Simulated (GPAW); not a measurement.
# KCl (Sylvite) (Fm-3m) in GPAW: a series of runs

The runs below take KCl (Sylvite) through equation of state, band structure, with LDA, PBEsol, r2SCAN.

Everything below comes from runs of GPAW 26.7.0. Logs are shortened: lines on timing, memory, paths and dates and some standing lists are left out, and cuts for length are marked. The log counts tension as positive stress, the text compression.

**Experimental background.**

From a printed reference work, monograph, for a bulk crystal of KCl: band gap 8.68 eV.

The runs below are set against these values where they give the same quantity.

## 1. Starting point

It takes space group Fm-3m (No. 225, cubic). The conventional cell has a = 6.293 Å, b = 6.293 Å, c = 6.293 Å, α = 90.00°, β = 90.00°, γ = 90.00°. K (site symmetry m-3m) has 6 Cl at 3.15 Å as nearest neighbours. Around Cl (site symmetry m-3m) lie 6 K at 3.15 Å.

## 2. Equation of state, LDA

File run.py:

```python
from ase import Atoms
from ase.eos import EquationOfState
from ase.io import Trajectory
from ase.units import GPa
from gpaw import GPAW, PW

atoms = Atoms(['K', 'Cl'],
              cell=[[0.0, 3.14647, 3.14647],
                    [3.14647, 0.0, 3.14647],
                    [3.14647, 3.14647, 0.0]],
              scaled_positions=[[0.0, 0.0, 0.0],
                                [0.5, 0.5, 0.5]],
              pbc=True)

traj = Trajectory('eos.traj', 'w')
volumes, energies = [], []
for x in [0.94, 0.96, 0.98, 1.0, 1.02, 1.04, 1.06]:
    a = atoms.copy()
    a.set_cell(atoms.cell * x**(1 / 3), scale_atoms=True)
    calc = GPAW(mode=PW(600),
                xc='LDA',
                kpts={'size': (7, 7, 7), 'gamma': True},
                occupations={'name': 'fermi-dirac', 'width': 0.05},
                nbands=16,
                convergence={'density': 1e-05, 'energy': 1e-05},
                maxiter=150,
                txt=f'eos-{x:.2f}.txt')
    a.calc = calc
    energies.append(a.get_potential_energy(force_consistent=True))
    volumes.append(a.get_volume())
    p = -a.get_stress()[:3].mean() / GPa
    calc.write(f'eos-{x:.2f}.gpw')
    traj.write(a)
    print(f'{x:.2f} {volumes[-1]:10.4f} A^3 {energies[-1]:14.6f} eV {p:9.3f} GPa', flush=True)

v0, e0, B = EquationOfState(volumes, energies, eos='birchmurnaghan').fit()
print(f'V0 = {v0:.4f} A^3, E0 = {e0:.6f} eV, B0 = {B / GPa:.2f} GPa')
```

Potentials or basis: the program's PAW data sets (release 1.2.1) made for this functional, pw.

Run with:

```console
OMP_NUM_THREADS=1 python run.py
```

The program printed:

```text
__  _  _
 | _ |_)|_||  |
 |__||  | ||/\| - 26.7.0

Input parameters:
  mode=PW(ecut=600.0),
  convergence={'density': 1e-05, 'energy': 1e-05},
  kpts=MonkhorstPack(size=(7, 7, 7), gamma=True),
  maxiter=150,
  nbands=16,
  occupations=Occupations(name='fermi-dirac', width=0.05),
  xc=XC(name='LDA')

Diagonalizing LCAO Hamiltonian
Converting LCAO to pw mode

                Cl

       K

Atoms  # Å, Bohr magnetons
|   | symbol |        x |        y |        z |    initial magnetic moments |
|---|--------|----------|----------|----------|-----------------------------|
| 0 |      K | 0.000000 | 0.000000 | 0.000000 | ( 0.0000,  0.0000,  0.0000) |
| 1 |     Cl | 3.082238 | 3.082238 | 3.082238 | ( 0.0000,  0.0000,  0.0000) |

Unit cell  # Å
| periodic |        x |        y |        z |  lengths |    angles |
|----------|----------|----------|----------|----------|-----------|
|      yes | 0.000000 | 3.082238 | 3.082238 | 4.358943 | 60.000000 |
|      yes | 3.082238 | 0.000000 | 3.082238 | 4.358943 | 60.000000 |
|      yes | 3.082238 | 3.082238 | 0.000000 | 4.358943 | 60.000000 |

Number of symmetries: 48
Symmetry operations  # r_c * U_cc + t_c -> r_c
|    | kind |            matrix            |
|----|------|------------------------------|
|  0 |  σ   |  1, 0, 0,  1, 0,-1,  1,-1, 0 |
|  1 |  C2  |  1, 0, 0,  1,-1, 0,  1, 0,-1 |
|  2 |  E   |  1, 0, 0,  0, 1, 0,  0, 0, 1 |
|  3 |  σ   |  1, 0, 0,  0, 0, 1,  0, 1, 0 |
|  4 |  C4  |  1, 0,-1,  1, 0, 0,  1,-1, 0 |
|  5 |  S6  |  1, 0,-1,  1,-1, 0,  1, 0, 0 |
|  6 |  σ   |  1, 0,-1,  0, 1,-1,  0, 0,-1 |
|  7 |  C3  |  1, 0,-1,  0, 0,-1,  0, 1,-1 |
|  8 |  S6  |  1,-1, 0,  1, 0, 0,  1, 0,-1 |
|  9 |  C4  |  1,-1, 0,  1, 0,-1,  1, 0, 0 |
| 10 |  C3  |  1,-1, 0,  0,-1, 1,  0,-1, 0 |
| 11 |  σ   |  1,-1, 0,  0,-1, 0,  0,-1, 1 |
| 12 |  σ   |  0, 1, 0,  1, 0, 0,  0, 0, 1 |
| 13 |  C4  |  0, 1, 0,  0, 1,-1, -1, 1, 0 |
| 14 |  C3  |  0, 1, 0,  0, 0, 1,  1, 0, 0 |
| 15 |  S6  |  0, 1, 0, -1, 1, 0,  0, 1,-1 |
| 16 |  C2  |  0, 1,-1,  1, 0,-1,  0, 0,-1 |
| 17 |  σ   |  0, 1,-1,  0, 1, 0, -1, 1, 0 |
| 18 |  S4  |  0, 1,-1,  0, 0,-1,  1, 0,-1 |
| 19 |  C4  |  0, 1,-1, -1, 1, 0,  0, 1, 0 |
| 20 |  C3  |  0, 0, 1,  1, 0, 0,  0, 1, 0 |
| 21 |  σ   |  0, 0, 1,  0, 1, 0,  1, 0, 0 |
| 22 |  S6  |  0, 0, 1,  0,-1, 1, -1, 0, 1 |
| 23 |  C4  |  0, 0, 1, -1, 0, 1,  0,-1, 1 |
| 24 |  S4  |  0, 0,-1,  1, 0,-1,  0, 1,-1 |
| 25 |  C3  |  0, 0,-1,  0, 1,-1,  1, 0,-1 |
| 26 |  C2  |  0, 0,-1,  0,-1, 0, -1, 0, 0 |
| 27 |  S6  |  0, 0,-1, -1, 0, 0,  0,-1, 0 |
| 28 |  S4  |  0,-1, 1,  1,-1, 0,  0,-1, 0 |
| 29 |  C4  |  0,-1, 1,  0, 0, 1, -1, 0, 1 |
| 30 |  C2  |  0,-1, 1,  0,-1, 0,  1,-1, 0 |
| 31 |  σ   |  0,-1, 1, -1, 0, 1,  0, 0, 1 |
| 32 |  C3  |  0,-1, 0,  1,-1, 0,  0,-1, 1 |
| 33 |  S6  |  0,-1, 0,  0, 0,-1, -1, 0, 0 |
| 34 |  S4  |  0,-1, 0,  0,-1, 1,  1,-1, 0 |
| 35 |  C2  |  0,-1, 0, -1, 0, 0,  0, 0,-1 |
| 36 |  C2  | -1, 1, 0,  0, 1, 0,  0, 1,-1 |
| 37 |  S6  | -1, 1, 0,  0, 1,-1,  0, 1, 0 |
| 38 |  S4  | -1, 1, 0, -1, 0, 1, -1, 0, 0 |
| 39 |  C3  | -1, 1, 0, -1, 0, 0, -1, 0, 1 |
| 40 |  S6  | -1, 0, 1,  0, 0, 1,  0,-1, 1 |
| 41 |  C2  | -1, 0, 1,  0,-1, 1,  0, 0, 1 |
| 42 |  C3  | -1, 0, 1, -1, 1, 0, -1, 0, 0 |
| 43 |  S4  | -1, 0, 1, -1, 0, 0, -1, 1, 0 |
| 44 |  C2  | -1, 0, 0,  0, 0,-1,  0,-1, 0 |
| 45 |  i   | -1, 0, 0,  0,-1, 0,  0, 0,-1 |
| 46 |  σ   | -1, 0, 0, -1, 1, 0, -1, 0, 1 |
| 47 |  C2  | -1, 0, 0, -1, 0, 1, -1, 1, 0 |

BZ-sampling:
  Number of BZ points: 343
  Number of IBZ points: 20

  Monkhorst-Pack size: [7, 7, 7]
  Monkhorst-Pack shift: [0, 0, 0]

K-points  # in reciprocal-cell coordinates
|     |                                coordinates |     weight |
|-----|--------------------------------------------|------------|
|   0 | (  0.00000000,   0.00000000,   0.00000000) | 0.00291545 |
|   1 | (  0.14285714,   0.14285714,   0.00000000) | 0.01749271 |
|   2 | (  0.14285714,   0.14285714,   0.14285714) | 0.02332362 |
|   3 | (  0.28571429,   0.14285714,   0.14285714) | 0.03498542 |
|   4 | (  0.28571429,   0.28571429,   0.00000000) | 0.01749271 |
|   5 | (  0.28571429,   0.28571429,   0.14285714) | 0.06997085 |
|   6 | (  0.28571429,   0.28571429,   0.28571429) | 0.02332362 |
|   7 | (  0.42857143,  -0.28571429,  -0.28571429) | 0.03498542 |
|   8 | (  0.42857143,   0.28571429,  -0.42857143) | 0.13994169 |
|   9 | (  0.42857143,   0.28571429,  -0.28571429) | 0.06997085 |
| ... |                                            |            |
|  19 | (  0.42857143,   0.42857143,   0.42857143) | 0.02332362 |

Plane wave coefficients: 1968
Cutoff: 600.0 eV

Spin-components: 1 (collinear spins)
Bands:           16
Projectors:      10
Spin-degeneracy: 2
Datatype:        complex128

Parallelization:
  kpt:    1
  domain: 1
  band:   1

Density:
  Valence electrons: 16.0
  Components: 1
  Grid points: [25 25 25]
  Charge: 0.0  # |e|

Potential:
  Grid points: [25 25 25]

species:
  K:
    name:    Potassium
    Z:       19.0
    valence: 9
    core:    10
    charge:  0.0  # [|e|]
    compensation charges:
      type: gauss
      rc: 0.35  # [Å]
      lmax: 2
    cutoffs:
      filter: 1.91  # [Å]
      core: 1.27  # [Å]
    projectors
    | kind |    occ | energy [eV] | rcut [Å] |
    |------|--------|-------------|----------|
    |   3s |  2.000 |     -35.177 |    1.122 |
    |   4s |  1.000 |      -2.428 |    1.122 |
    |   3p |  6.000 |     -18.839 |    1.106 |
    |    p |        |       8.373 |    1.106 |
    |    d |        |       0.000 |    0.937 |

    Using partial waves for K as LCAO basis

  Cl:
    name:    Chlorine
    Z:       17.0
    valence: 7
    core:    10
    charge:  0.0  # [|e|]
    compensation charges:
      type: gauss
      rc: 0.25  # [Å]
      lmax: 2
    cutoffs:
      filter: 1.40  # [Å]
      core: 1.49  # [Å]
    projectors
    | kind |    occ | energy [eV] | rcut [Å] |
    |------|--------|-------------|----------|
    |   3s |  2.000 |     -20.688 |    0.794 |
    |   3p |  5.000 |      -8.701 |    0.794 |
    |    s |        |       6.523 |    0.794 |
    |    p |        |      18.511 |    0.794 |
    |    d |        |       0.000 |    0.794 |

    Using partial waves for Cl as LCAO basis

Reference energy: -28859.799619  # eV

eigensolver:
  PPCG
  Converge bands: occupied
  niter=2

density mixing:
  MSR1-Mixer
  Pratt-step length: 0.05
  Maximum mixing coefficient: 0.75
  Old densities: 10
  SVD Regularization: 0.005
  Good broyden scale: 1.0
  Trust region scale: 1.0
  Backstep threshold: 4.0
  History deletion threshold: 6.0
  Fourier metric: weight=20.0, sigma=0.015

occupation numbers:
  Fermi-Dirac:
    width: 0.0500  # eV

poisson solver:
  ecut: 4800.0  # eV

xc functional:
  name: None

convergence criteria:
[... 6 lines left out ...]
|iter     | |      energy | eigst |  dens |
|---------|-|-------------|-------|-------|
|iter:   1| |   -7.797071 | -0.20 |       |
|iter:   2| |   -7.764632 | -2.38 | -1.32 |
|iter:   3| |   -7.617063 | -2.02 | -1.36 |
|iter:   4| |   -7.613968 | -3.30 | -1.74 |
|iter:   5| |   -7.614023 | -4.43 | -2.14 |
|iter:   6| |   -7.614053c| -5.84 | -2.85 |
|iter:   7| |   -7.614054c| -7.25 | -3.60 |
|iter:   8| |   -7.614054c| -8.27c| -4.22 |
|iter:   9| |   -7.614054c| -9.27c| -5.60c|

Converged in 9 steps
Energy contributions relative to reference atoms: (reference = -28859.799619)

Energy contributions:
  Kinetic:           2.407004
  Coulomb:          -1.928098
  Zero:             -0.635635
  External:          0.000000
  Xc:               -7.457325
  Entropy:          -0.000000
  Spinorbit:         0.000000
  ----------------------------
  Free energy:      -7.614054
  Extrapolated:     -7.614054

dipole moment: (-22.392653, -22.392653, -22.392653)  # |e|*Ang

Fermi level: 1.829
Eigenvalues  # (at kpt = [0.000, 0.000, 0.000])
| band index |      eig [eV] | occ [0-2] |
|------------|---------------|-----------|
|          0 |       -26.952 |     2.000 |
|          1 |       -12.360 |     2.000 |
|          2 |       -10.649 |     2.000 |
|          3 |       -10.649 |     2.000 |
|          4 |       -10.649 |     2.000 |
|          5 |        -0.237 |     2.000 |
[... 8 lines left out ...]
|         14 |        12.437 |     0.000 |
|         15 |        16.077 |     0.000 |

Gap: 4.958 eV
Transition (v -> c):
  (s=0, k=0, n=7, [0.00, 0.00, 0.00]) -> (s=0, k=0, n=8, [0.00, 0.00, 0.00])
No difference between direct/indirect transitions

Stress tensor  # eV/Ang^3
|         x |         y |         z |
|-----------|-----------|-----------|
|  0.006358 | -0.000000 | -0.000000 |
| -0.000000 |  0.006358 | -0.000000 |
| -0.000000 | -0.000000 |  0.006358 |

# Writing to eos-0.94.gpw (mode='')
```

It took 68 s on 1 thread of Arm Neoverse V2, shared host; peak memory 0.22 GiB.

What came out:

| Quantity | Value |
| --- | --- |
| Equilibrium volume | 28.05 Å³/atom (rough: see the caveat) |
| Bulk modulus | 24 GPa (rough) |

Energy against volume, from the lowest point:
| volume (Å³/atom) | energy (meV/atom) |
| --- | --- |
| 29.282 | 0.00 |
| 29.905 | 4.42 |
| 30.528 | 10.28 |
| 31.151 | 17.33 |
| 31.774 | 25.47 |
| 32.397 | 34.54 |
| 33.020 | 44.41 |

Caveat: the minimum lies near or beyond the end of the volumes run.

## 3. Band structure, PBEsol

File run.py:

```python
from ase import Atoms
from ase.dft.bandgap import bandgap
from ase.io import write
from ase.units import GPa
from gpaw import GPAW, PW, setup_paths

setup_paths.insert(0, '.')

atoms = Atoms(['K', 'Cl'],
              cell=[[0.0, 3.14647, 3.14647],
                    [3.14647, 0.0, 3.14647],
                    [3.14647, 3.14647, 0.0]],
              scaled_positions=[[0.0, 0.0, 0.0],
                                [0.5, 0.5, 0.5]],
              pbc=True)

calc = GPAW(mode=PW(600),
            xc='PBEsol',
            kpts={'size': (7, 7, 7), 'gamma': True},
            occupations={'name': 'fermi-dirac', 'width': 0.05},
            nbands=16,
            convergence={'density': 1e-05, 'energy': 1e-05},
            maxiter=150,
            txt='gpaw.txt')
atoms.calc = calc
energy = atoms.get_potential_energy()
forces = atoms.get_forces()
stress = atoms.get_stress()
calc.write('gs.gpw')
write('result.traj', atoms)
print(f'Energy: {energy:.6f} eV')
print('Forces (eV/A):')
print(forces.round(4))
print('Stress (GPa):', (stress / GPa).round(3))
print('Fermi level:', round(calc.get_fermi_level(), 4), 'eV')
print(f'Gap: {bandgap(calc)[0]:.4f} eV, direct: {bandgap(calc, direct=True)[0]:.4f} eV')

path = atoms.cell.bandpath('GXWKGLUWLK,UX', npoints=80, eps=1e-4)
bs_calc = calc.fixed_density(kpts=path, symmetry='off', nbands=29,
                             convergence={'bands': 'CBM+6.0', 'eigenstates': 1e-6}, txt='bands.txt')
bs = bs_calc.band_structure()
bs.write('bs.json')
print(f'Gap on the path: {bandgap(bs_calc)[0]:.4f} eV')
```

Potentials or basis: PAW data sets generated in the run's folder for this functional, pw.

Run with:

```console
gpaw-setup -f PBEsol Cl K
OMP_NUM_THREADS=1 python run.py
```

Run time: 60 s. Hardware: 1 thread of Arm Neoverse V2, shared host; peak memory 0.29 GiB.

Results (log left out):

```yaml
Free_energy: -7.1893 eV
Pressure: -0.5 GPa
Band_gap_on_the_k_mesh: 5.03 eV, direct
Band_gap_along_the_path: 5.03 eV, direct
```

Levels at the corners of the path, in eV from the valence-band top:
```
point  band 5  band 6  band 7  band 8  band 9  band 10  band 11  band 12
    Γ  -10.58    0.00    0.00    0.00    5.03     8.27     8.27     8.27
    X  -10.64   -0.68   -0.23   -0.23    6.40     8.22     9.89    10.10
    W  -10.49   -0.50   -0.49   -0.49    7.90     7.90     9.34     9.75
    K  -10.53   -0.58   -0.56   -0.30    7.14     8.93     9.19     9.97
    Γ  -10.58    0.00    0.00    0.00    5.03     8.27     8.27     8.27
    L  -10.34   -1.08   -0.33   -0.33    7.41     8.48    10.42    10.42
    U  -10.53   -0.58   -0.56   -0.30    7.14     8.93     9.19     9.97
    W  -10.49   -0.50   -0.49   -0.49    7.90     7.90     9.34     9.75
    L  -10.34   -1.08   -0.33   -0.33    7.41     8.48    10.42    10.42
    K  -10.53   -0.58   -0.56   -0.30    7.14     8.93     9.19     9.97
    U  -10.53   -0.58   -0.56   -0.30    7.14     8.93     9.19     9.97
    X  -10.64   -0.68   -0.23   -0.23    6.40     8.22     9.89    10.10
```

[end of part 1 of 2]
